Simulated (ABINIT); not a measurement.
# BeTe (F-43m) in ABINIT: further runs

Runs on BeTe. Level: PBE. Tasks: single point, equation of state.

Program: ABINIT 10.8.3 (patched build). These are calculated values, not measurements. Logs are shortened: lines on timing, memory, paths and dates and some standing lists are left out, and cuts for length are marked. The log counts tension as positive stress, the text compression.

## Step 1: Starting point

It takes space group F-43m (No. 216, cubic). The conventional cell has a = 5.540 Å, b = 5.540 Å, c = 5.540 Å, α = 90.00°, β = 90.00°, γ = 90.00°. Te (site symmetry -43m) is surrounded by 4 Be at 2.40 Å. Around Be (site symmetry -43m) lie 4 Te at 2.40 Å.

## Step 2: Single point, PBE, 21.25 Å³/atom (biaxial strain of 0 %)

Contents of run.abi:

```
pp_dirpath "./"
pseudos "Te.GGA_PBE-JTH.xml, Be.GGA_PBE-JTH.xml"

acell 3*1.0
rprim
     0.0000000000     5.2345413652     5.2345413652
     5.2345413652     0.0000000000     5.2345413652
     5.2345413652     5.2345413652     0.0000000000
ntypat 2
znucl 52 4
natom 2
typat 1 2
xred
     0.7500000000     0.7500000000     0.7500000000
     0.0000000000     0.0000000000     0.0000000000

ecut 19.0
pawecutdg 38.0
pawxcdev 0

kptopt 1
ngkpt 8 8 8
nshiftk 1
shiftk 0.0 0.0 0.0

ixc 11

nband 9
occopt 3
tsmear 0.00183747

nstep 100
tolvrs 1.0e-9

iomode 3
prtwf 0
prtden 0
prteig 0
prtebands 0
enunit 2
```

Potentials or basis: JTH PAW PBE v2.0.

On the command line:

```sh
$ abinit run.abi > log 2>&1
```

run.abo:

```text
.Version 10.8.3 of ABINIT
 Symmetries : space group F-4 3 m (#216); Bravais cF (face-center cubic)
================================================================================
 Values of the parameters that define the memory need of the present run
     intxc =       0    ionmov =       0      iscf =      17    lmnmax =       8
     lnmax =       4     mgfft =      30  mpssoang =       2    mqgrid =    3001
     natom =       2  nloc_mem =       2    nspden =       1   nspinor =       1
    nsppol =       1      nsym =      24    n1xccc =       1    ntypat =       2
    occopt =       3   xclevel =       2
       mpw =        1151          nfft =       27000          nkpt =          29
 PAW method is used; the additional fine FFT grid is defined by:
   mgfftf=        45    nfftf =     91125
================================================================================
================================================================================

--------------------------------------------------------------------------------
------------- Echo of variables that govern the present computation ------------
--------------------------------------------------------------------------------
 -outvars: echo values of preprocessed input variables --------
            acell      1.0000000000E+00  1.0000000000E+00  1.0000000000E+00 Bohr
              amu      1.27600000E+02  9.01218200E+00
             ecut      1.90000000E+01 Hartree
           enunit           2
              ixc          11
         kptrlatt        8    0    0      0    8    0      0    0    8
          kptrlen      5.92220751E+01
            natom           2
            nband           9
            ngfft          30      30      30
          ngfftdg          45      45      45
             nkpt          29
            nstep         100
             nsym          24
           ntypat           2
           occopt           3
        pawecutdg      3.80000000E+01 Hartree
         pawxcdev           0
           prtden           0
        prtebands           0
           prteig           0
            prtwf           0
            rprim      0.0000000000E+00  5.2345413652E+00  5.2345413652E+00
                       5.2345413652E+00  0.0000000000E+00  5.2345413652E+00
                       5.2345413652E+00  5.2345413652E+00  0.0000000000E+00
          spgroup         216
           tolvrs      1.00000000E-09
           tsmear      1.83747000E-03 Hartree
            typat      1  2
           useylm           1
           xangst      4.1549999972E+00  4.1549999972E+00  4.1549999972E+00
                       0.0000000000E+00  0.0000000000E+00  0.0000000000E+00
            xcart      7.8518120478E+00  7.8518120478E+00  7.8518120478E+00
                       0.0000000000E+00  0.0000000000E+00  0.0000000000E+00
             xred      7.5000000000E-01  7.5000000000E-01  7.5000000000E-01
                       0.0000000000E+00  0.0000000000E+00  0.0000000000E+00
            znucl       52.00000    4.00000

================================================================================

 chkinp: Checking input parameters for consistency.

================================================================================
== DATASET  1 ==================================================================

--- !DatasetInfo
iteration_state: {dtset: 1, }
dimensions: {natom: 2, nkpt: 29, mband: 9, nsppol: 1, nspinor: 1, nspden: 1, mpw: 1151, }
cutoff_energies: {ecut:  19.0, pawecutdg:  38.0, }
electrons: {nelect:   1.00000000E+01, charge:   0.00000000E+00, occopt:   3.00000000E+00, tsmear:   1.83747000E-03, }
meta: {optdriver: 0, ionmov: 0, optcell: 0, iscf: 17, paral_kgb: 0, }
...

 Exchange-correlation functional for the present dataset will be:
  GGA: Perdew-Burke-Ernzerhof functional - ixc=11
  J.P.Perdew, K.Burke, M.Ernzerhof, PRL 77, 3865 (1996)

 Real(R)+Recip(G) space primitive vectors, cartesian coordinates (Bohr,Bohr^-1):
 R(1)=  0.0000000  5.2345414  5.2345414  G(1)= -0.0955194  0.0955194  0.0955194
 R(2)=  5.2345414  0.0000000  5.2345414  G(2)=  0.0955194 -0.0955194  0.0955194
 R(3)=  5.2345414  5.2345414  0.0000000  G(3)=  0.0955194  0.0955194 -0.0955194
 Unit cell volume ucvol=  2.8685730E+02 bohr^3
 Angles (23,13,12)=  6.00000000E+01  6.00000000E+01  6.00000000E+01 degrees

 Coarse grid specifications (used for wave-functions):

 getcut: wavevector=  0.0000  0.0000  0.0000  ngfft=  30  30  30
         ecut(hartree)=     19.000   => boxcut(ratio)=   2.06761

 Fine grid specifications (used for densities):

 getcut: wavevector=  0.0000  0.0000  0.0000  ngfft=  45  45  45
         ecut(hartree)=     38.000   => boxcut(ratio)=   2.14191

--- Pseudopotential description ------------------------------------------------
- pspini: atom type   1  psp file is ./Te.GGA_PBE-JTH.xml
 Pseudopotential format is: paw10
 basis_size (lnmax)=  4 (lmn_size=  8), orbitals=   0   0   1   1
 Spheres core radius: rc_sph= 2.31107438
 Shapefunction is SIN type: shapef(r)=[sin(pi*r/rshp)/(pi*r/rshp)]**2
 Radius for shape functions =  2.10488624
 Compensation charge density is not taken into account in XC energy/potential

- pspini: atom type   2  psp file is ./Be.GGA_PBE-JTH.xml
 Pseudopotential format is: paw10
 basis_size (lnmax)=  4 (lmn_size=  8), orbitals=   0   0   1   1
 Spheres core radius: rc_sph= 1.60727588
 Shapefunction is SIN type: shapef(r)=[sin(pi*r/rshp)/(pi*r/rshp)]**2
 Radius for shape functions =  1.40108027
 Compensation charge density is not taken into account in XC energy/potential

   1.14173192E+03                                ecore*ucvol(ha*bohr**3)
--------------------------------------------------------------------------------

[... 7 lines left out ...]

     iter   Etot(hartree)      deltaE(h)  residm     nres2
 ETOT  1  -22.378954407021    -2.238E+01 3.106E+01 2.323E+00
 ETOT  2  -23.119585188317    -7.406E-01 3.121E-02 8.043E-01
 ETOT  3  -23.116226660785     3.359E-03 1.910E-02 2.036E-01
 ETOT  4  -23.115433826547     7.928E-04 2.556E-03 8.454E-03
 ETOT  5  -23.115464816850    -3.099E-05 2.931E-03 1.234E-03
 ETOT  6  -23.115480876633    -1.606E-05 5.361E-04 3.872E-05
 ETOT  7  -23.115480860538     1.609E-08 2.693E-04 7.272E-06
 ETOT  8  -23.115480941625    -8.109E-08 4.225E-05 5.311E-07
 ETOT  9  -23.115480942517    -8.919E-10 2.051E-05 3.219E-08
 ETOT 10  -23.115480942885    -3.682E-10 3.103E-06 1.720E-09
 ETOT 11  -23.115480942917    -3.173E-11 1.613E-06 1.798E-10

 At SCF step   11       nres2   =  1.80E-10 < tolvrs=  1.00E-09 =>converged.

 Cartesian components of stress tensor (hartree/bohr^3)
  sigma(1 1)= -1.49998391E-04  sigma(3 2)=  0.00000000E+00
  sigma(2 2)= -1.49998391E-04  sigma(3 1)=  0.00000000E+00
  sigma(3 3)= -1.49998391E-04  sigma(2 1)=  0.00000000E+00

--- !ResultsGS
iteration_state: {dtset: 1, }
comment   : Summary of ground state results
lattice_vectors:
- [  0.0000000,   5.2345414,   5.2345414, ]
- [  5.2345414,   0.0000000,   5.2345414, ]
- [  5.2345414,   5.2345414,   0.0000000, ]
lattice_lengths: [   7.40276,    7.40276,    7.40276, ]
lattice_angles: [ 60.000,  60.000,  60.000, ] # degrees, (23, 13, 12)
lattice_volume:   2.8685730E+02
convergence: {deltae: -3.173E-11, res2:  1.798E-10, residm:  1.613E-06, diffor: null, }
etotal    :  -2.31154809E+01
entropy   :   0.00000000E+00
fermie    :  -1.38563417E-01
cartesian_stress_tensor: # hartree/bohr^3
- [ -1.49998391E-04,   0.00000000E+00,   0.00000000E+00, ]
- [  0.00000000E+00,  -1.49998391E-04,   0.00000000E+00, ]
- [  0.00000000E+00,   0.00000000E+00,  -1.49998391E-04, ]
pressure_GPa:   4.4131E+00
xred      :
- [  7.5000E-01,   7.5000E-01,   7.5000E-01, Te]
- [  0.0000E+00,   0.0000E+00,   0.0000E+00, Be]
cartesian_forces: # hartree/bohr
- [  6.74709734E-30,   1.10986455E-29,   6.74709734E-30, ]
- [ -6.74709734E-30,  -1.10986455E-29,  -6.74709734E-30, ]
force_length_stats: {min:   1.46364810E-29, max:   1.46364810E-29, mean:   1.46364810E-29, }
...

 Integrated electronic density in atomic spheres:
 ------------------------------------------------
 Atom  Sphere_radius  Integrated_density
    1        2.31107          3.24484846
    2        1.60728          2.53534151

================================================================================

 ----iterations are completed or convergence reached----

 Mean square residual over all n,k,spin=   74.351E-10; max=  16.125E-07
 reduced coordinates (array xred) for    2 atoms
       0.750000000000      0.750000000000      0.750000000000
       0.000000000000      0.000000000000      0.000000000000
 rms dE/dt=  1.2232E-28; max dE/dt=  1.8683E-28; dE/dt below (all hartree)
    1       0.000000000000      0.000000000000      0.000000000000
    2       0.000000000000      0.000000000000      0.000000000000

 cartesian coordinates (angstrom) at end:
    1      4.15499999717058     4.15499999717058     4.15499999717058
    2      0.00000000000000     0.00000000000000     0.00000000000000

 cartesian forces (hartree/bohr) at end:
    1      0.00000000000000     0.00000000000000     0.00000000000000
    2     -0.00000000000000    -0.00000000000000    -0.00000000000000
 frms,max,avg= 8.4503762E-30 1.1098645E-29   0.000E+00  0.000E+00  0.000E+00 h/b

 cartesian forces (eV/Angstrom) at end:
    1      0.00000000000000     0.00000000000000     0.00000000000000
    2     -0.00000000000000    -0.00000000000000    -0.00000000000000
 frms,max,avg= 4.3453582E-28 5.7071530E-28   0.000E+00  0.000E+00  0.000E+00 e/A
 length scales=  1.000000000000  1.000000000000  1.000000000000 bohr
              =  0.529177210544  0.529177210544  0.529177210544 angstroms
 Fermi (or HOMO) energy (hartree) =  -0.13856   Average Vxc (hartree)=  -0.34337
 Eigenvalues (hartree) for nkpt=  29  k points:
 kpt#   1, nband=  9, wtk=  0.00195, kpt=  0.0000  0.0000  0.0000 (reduced coord)
  -3.85912   -0.63654   -0.17255   -0.17255   -0.17255   -0.03888   -0.03888   -0.03888
  -0.01675
      occupation numbers for kpt#   1
   2.00000    2.00000    2.00000    2.00000    2.00000    0.00000    0.00000    0.00000
   0.00000
 prteigrs : prtvol=0 or 1, do not print more k-points.

 Fermi (or HOMO) energy (eV) =  -3.77050   Average Vxc (eV)=  -9.34363
 Eigenvalues (   eV  ) for nkpt=  29  k points:
 kpt#   1, nband=  9, wtk=  0.00195, kpt=  0.0000  0.0000  0.0000 (reduced coord)
-105.01198  -17.32112   -4.69532   -4.69532   -4.69532   -1.05796   -1.05796   -1.05796
  -0.45583
 prteigrs : prtvol=0 or 1, do not print more k-points.

--- !EnergyTerms
iteration_state     : {dtset: 1, }
comment             : Components of total free energy in Hartree
kinetic             :  4.42514328364212E+00
hartree             :  2.51934745483429E+00
xc                  : -4.91879511648111E+00
Ewald energy        : -1.32249291340103E+01
psp_core            :  3.98013898045654E+00
local_psp           : -7.86761498586355E+00
PAW spherical_terms : -8.02877840009681E+00
internal            : -2.31154879175188E+01
'-kT*entropy'       : -8.20617008813706E-12
total_energy        : -2.31154879175270E+01
total_energy_eV     : -6.29004469988135E+02
...

--- !EnergyTermsDC
iteration_state     : {dtset: 1, }
comment             : '"Double-counting" decomposition of free energy'
band_energy         : -1.05908981344637E+01
Ewald energy        : -1.32249291340103E+01
psp_core            :  3.98013898045654E+00
xc_dc               : -3.31852984896843E+00
PAW spherical_terms :  3.87371940770516E-02
internal            : -2.31154809429088E+01
'-kT*entropy'       : -8.20617008813706E-12
total_energy_dc     : -2.31154809429170E+01
total_energy_dc_eV  : -6.29004280199329E+02
...

--- !EnergyTermsWithPAWCore
iteration_state     : {dtset: 1, }
comment             : 'Components of total free energy, including PAW core contributions'
Total energy        : -6.80939116625727E+03
Total energy DC     : -6.80939115928266E+03
Total energy (eV)   : -1.85292973124998E+05
Total energy DC (eV): -1.85292972935209E+05
...

 Cartesian components of stress tensor (hartree/bohr^3)
  sigma(1 1)= -1.49998391E-04  sigma(3 2)=  0.00000000E+00
  sigma(2 2)= -1.49998391E-04  sigma(3 1)=  0.00000000E+00
  sigma(3 3)= -1.49998391E-04  sigma(2 1)=  0.00000000E+00

-Cartesian components of stress tensor (GPa)         [Pressure=  4.4131E+00 GPa]
- sigma(1 1)= -4.41310504E+00  sigma(3 2)=  0.00000000E+00
- sigma(2 2)= -4.41310504E+00  sigma(3 1)=  0.00000000E+00
- sigma(3 3)= -4.41310504E+00  sigma(2 1)=  0.00000000E+00

== END DATASET(S) ==============================================================
================================================================================

 -outvars: echo values of variables after computation  --------
            acell      1.0000000000E+00  1.0000000000E+00  1.0000000000E+00 Bohr
           etotal     -2.3115480943E+01
            fcart      6.7470973380E-30  1.1098645458E-29  6.7470973380E-30
                      -6.7470973380E-30 -1.1098645458E-29 -6.7470973380E-30
            rprim      0.0000000000E+00  5.2345413652E+00  5.2345413652E+00
                       5.2345413652E+00  0.0000000000E+00  5.2345413652E+00
                       5.2345413652E+00  5.2345413652E+00  0.0000000000E+00
           strten     -1.4999839137E-04 -1.4999839137E-04 -1.4999839137E-04
                       0.0000000000E+00  0.0000000000E+00  0.0000000000E+00
           xangst      4.1549999972E+00  4.1549999972E+00  4.1549999972E+00
                       0.0000000000E+00  0.0000000000E+00  0.0000000000E+00
             xred      7.5000000000E-01  7.5000000000E-01  7.5000000000E-01
                       0.0000000000E+00  0.0000000000E+00  0.0000000000E+00
 Calculation completed.
```

It took 8.6 s on 1 thread of Arm Neoverse V2, shared host; peak memory 0.1 GiB.

Results:

```yaml
Free_energy: -629.0043 eV
Pressure: 4.4 GPa
Band_gap_on_the_k_mesh: 1.85 eV, indirect (least direct gap 3.64 eV)
Valence_electrons_inside_the_program's_atomic_spheres: Te 3.24; Be 2.54
```

Caveat: spin-orbit coupling is left out, which moves the levels of the heavy elements.

## Step 3: Single point, PBE, 19.59 Å³/atom (biaxial strain of -4 %)

Edit run.abi of step 2 so:

```diff
@@ -5,5 +5,5 @@
 rprim
-     0.0000000000     5.2345413652     5.2345413652
-     5.2345413652     0.0000000000     5.2345413652
-     5.2345413652     5.2345413652     0.0000000000
+     0.0000000000     5.0251597106     5.2345413652
+     5.0251597106     0.0000000000     5.2345413652
+     5.0251597106     5.0251597106     0.0000000000
 ntypat 2
@@ -15,2 +15,5 @@
      0.0000000000     0.0000000000     0.0000000000
+chkprim 0
+chksymtnons 0
+tolsym 1.0e-6
```

Potentials or basis: JTH PAW PBE v2.0.

On the command line:

```sh
$ abinit run.abi > log 2>&1
```

It took 15 s on 1 thread of Arm Neoverse V2, shared host; peak memory 0.1 GiB.

It converged, with:

```yaml
Free_energy: -628.8333 eV
Pressure: 11.4 GPa
Band_gap_on_the_k_mesh: 1.42 eV, indirect (least direct gap 3.45 eV)
Valence_electrons_inside_the_program's_atomic_spheres: Te 3.30; Be 2.59
```

Caveat: spin-orbit coupling is left out, which moves the levels of the heavy elements.

## Step 4: Equation of state, PBE

Contents of run.abi:

```
ndtset 7
getwfk -1
scalecart1 3*0.9795861087
scalecart2 3*0.9864848297
scalecart3 3*0.9932883884
scalecart4 3*1.0000000000
scalecart5 3*1.0066227096
scalecart6 3*1.0131594038
scalecart7 3*1.0196128224

pp_dirpath "./"
pseudos "Te.GGA_PBE-JTH.xml, Be.GGA_PBE-JTH.xml"

acell 3*1.0
rprim
     0.0000000000     5.2345413652     5.2345413652
     5.2345413652     0.0000000000     5.2345413652
     5.2345413652     5.2345413652     0.0000000000
ntypat 2
znucl 52 4
natom 2
typat 1 2
xred
     0.7500000000     0.7500000000     0.7500000000
     0.0000000000     0.0000000000     0.0000000000

ecut 23.0
pawecutdg 45.0
pawxcdev 0

kptopt 1
ngkpt 8 8 8
nshiftk 1
shiftk 0.0 0.0 0.0

ixc 11

nband 9
occopt 3
tsmear 0.00183747

nstep 100
tolvrs 1.0e-9

iomode 3
prtwf 1
prtden 0
prteig 0
prtebands 0
enunit 2
```

On the command line:

```sh
$ abinit run.abi > log 2>&1
```

Run time: 71 s. Hardware: 1 thread of Arm Neoverse V1, shared host; peak memory 0.14 GiB.

The run converged. Its results:

| Property | Result |
| --- | --- |
| Equilibrium volume | 22.74 Å³/atom (rough: see the caveat) |
| Bulk modulus | 58 GPa (rough) |

Energy against volume, from the lowest point:
```tsv
volume (Å³/atom)	energy (meV/atom)
19.979	74.38
20.404	51.32
20.829	33.10
21.254	19.22
21.679	9.28
22.104	2.98
22.529	0.00
```

Caveat: pressures at fixed basis lie under the slope of the energies; the minimum lies near or beyond the end of the volumes run. Spin-orbit coupling is left out, which matters for the levels of Te.
